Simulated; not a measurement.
A first try at a run that restarts from a saved state of PbSe, space group Pm-3m, using the program, Python API.

Script `restart_pbse.py`:
```python
"""Two stages for PbSe: converge the density, then read it back for bands."""

import argparse

import dft as az


def main() -> None:
    system = (
        az.Lattice.of([3.784322, 0.0, 0.0], [0.0, 3.784322, 0.0], [0.0, 0.0, 3.784322])
        .atom("Pb", [0.0, 0.0, 0.0])
        .atom("Se", [0.5, 0.5, 0.5])
    )

    parser = argparse.ArgumentParser()
    parser.add_argument("stage", choices=["scf", "bands"])
    stage = parser.parse_args().stage
    calc = (
        system.calculation()
        .occupations("fixed")
        .functional(az.Functional.R2SCAN)
        .kpoints(mesh=(6, 6, 6))
        .pseudopotentials("paw")
    )
    if stage == "scf":
        r = calc.checkpoint(write="ground.run").run(threads=1, backend="cpu").report
        print(f"F = {r['free_energy_ev']:.5f} eV after {r['n_iterations']} iterations, saved")
    else:
        points = {"G": (0.0, 0.0, 0.0), "X": (0.0, 0.5, 0.0), "M": (0.5, 0.5, 0.0), "R": (0.5, 0.5, 0.5)}
        out = calc.checkpoint(read="ground.run", post_process_only=True).band_structure(list(points.values()), intervals=1).run(threads=1, backend="cpu")
        bands = out.band_structure()
        for label, levels in zip(points, bands.channels[0].eigenvalues_ev - bands.fermi_energy_ev):
            print(f"{label:3s}", " ".join(f"{e:7.3f}" for e in levels if abs(e) < 6))


if __name__ == "__main__":
    main()
```

```console
$ python restart_pbse.py scf
DeckWarning: basis.ecutwfc = 500 eV, auto-derived from the records' recommended cutoffs: set by Pb (their level for a meta-GGA)
RunWarning: iter 1: σ=0 fill of 15 bands saw a band overlap (occupied 9.3213 eV > unoccupied 8.9788 eV) — on an unconverged iterate often a transient of an unconverged empty band; one that stands at [...]
RunWarning: the bands overlap at the fill by count (15 filled at each k-point of a channel): the highest filled level, 9.510933 eV at k-index 10, stands 0.5377 eV over the lowest empty one, 8.973185 [...]
F = -17399.78535 eV after 7 iterations, saved
```
(Warnings from the package without file and line, shortened.)

```console
$ python restart_pbse.py bands
DeckWarning: basis.ecutwfc = 500 eV, auto-derived from the records' recommended cutoffs: set by Pb (their level for a meta-GGA)
RunWarning: iter 1: σ=0 fill of 15 bands saw a band overlap (occupied 9.5109 eV > unoccupied 8.9732 eV) — on an unconverged iterate often a transient of an unconverged empty band; one that stands at [...]
RunWarning: the bands overlap at the fill by count (15 filled at each k-point of a channel): the highest filled level, 9.510933 eV at k-index 10, stands 0.5377 eV over the lowest empty one, 8.973185 [...]
G    -1.665  -1.665  -1.665   5.539   5.539
X    -0.405  -0.405  -0.383   0.314   3.494   3.494
M    -4.537  -4.537  -0.140   4.322   4.322   5.096
R    -2.510  -2.510  -2.510  -0.538  -0.538  -0.538
```
(Warnings from the package without file and line, shortened.)

No error stopped it. What is wrong with the input all the same?

The fault: fixed occupations, though the bands overlap at this level of theory. The change:

```diff
--- before
+++ after
@@ -19,3 +19,3 @@
         system.calculation()
-        .occupations("fixed")
+        .occupations("fermi_dirac", width=0.1)
         .functional(az.Functional.R2SCAN)
```

With that change:

`python restart_pbse.py scf` gives:
```text
DeckWarning: basis.ecutwfc = 500 eV, auto-derived from the records' recommended cutoffs: set by Pb (their level for a meta-GGA)
F = -17399.80932 eV after 8 iterations, saved
```
(Warnings from the package without file and line.)

Running `python restart_pbse.py bands` prints:
```text
DeckWarning: basis.ecutwfc = 500 eV, auto-derived from the records' recommended cutoffs: set by Pb (their level for a meta-GGA)
G    -1.695  -1.695  -1.695   5.537   5.537
X    -0.448  -0.448  -0.406   0.317   3.508   3.508
M    -4.554  -4.554  -0.185   4.314   4.314   5.117
R    -2.543  -2.543  -2.543  -0.527  -0.527  -0.527
```
(Warnings from the package without file and line.)

Reading the output:
- Total energies depend on the potentials; only differences at equal settings carry meaning. A total without «per atom» is that of the cell as typed.
- The computed bands are complete only to about 5.8 eV above the Fermi level.
- For a metal this k-point mesh is coarse: on a finer one energies can move by several to tens of meV an atom and pressures by half a GPa or more, differences at one mesh by less.
- Spin-orbit coupling, which matters for elements this heavy, is left out.
- The structure comes from a database of computed cells and needn't be a stable or known phase.
- Gaps and levels are Kohn-Sham values on a finite set of k-points, without spin-orbit coupling.
- Wall time of the script: 6.9 s on 1 thread of Arm Neoverse V1, with other jobs on the host, peak memory 0.45 GiB.
